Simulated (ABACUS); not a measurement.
A run of ABACUS 3.10.1 is set up as follows.

Contents of INPUT:

```
INPUT_PARAMETERS
suffix              PbO
calculation         scf
basis_type          pw
pseudo_dir          ./
symmetry            1
dft_functional      MGGA_X_R2SCAN+MGGA_C_R2SCAN
ecutwfc             97
pseudo_rcut         7
nspin               1
nbands              30
ks_solver           dav
smearing_method     fd
smearing_sigma      0.00367493
scf_thr             1e-08
scf_nmax            100
mixing_type         broyden
mixing_beta         0.7
cal_force           1
cal_stress          1
mixing_tau          1
out_chg             1
kpar                4
```

Contents of STRU:

```
ATOMIC_SPECIES
Pb 207.2000 Pb_ONCV_PBE-1.2.upf
O 15.9990 O_ONCV_PBE-1.2.upf

LATTICE_CONSTANT
1.8897261246

LATTICE_VECTORS
3.9900000000 0.0000000000 0.0000000000
0.0000000000 3.9900000000 0.0000000000
0.0000000000 0.0000000000 5.0100000000

ATOMIC_POSITIONS
Cartesian

Pb
0.0
2
1.9950000000 0.0000000000 3.8076000000 1 1 1
0.0000000000 1.9950000000 1.2024000000 1 1 1

O
0.0
2
1.9950000000 1.9950000000 0.0000000000 1 1 1
0.0000000000 0.0000000000 0.0000000000 1 1 1
```

Contents of KPT:

```
K_POINTS
0
Gamma
4 4 4 0 0 0
```

Potentials or basis: SG15 ONCV 1.2 PBE, plane waves.

Launch:

```console
$ OMP_NUM_THREADS=1 mpirun -np 4 abacus > log
```

(1) Predict the largest force.

(2) Estimate the band gap on the k mesh.

(3) Estimate the pressure.

Answers

(1) 0.421 eV/Å.

(2) 1.58 eV, indirect (least direct gap 2.39 eV).

(3) -0.7 GPa.

Caveat: the potentials were made for another functional, which shifts forces and pressure; spin-orbit coupling is left out, which as a rule narrows the gap of such compounds by several tenths of an eV.

The r2SCAN band structure behind this (4 atoms in its input) needed 60 s on 4 MPI ranks of AMD EPYC 7R43 (Zen 3). The host was shared with other jobs, which can slow a run.
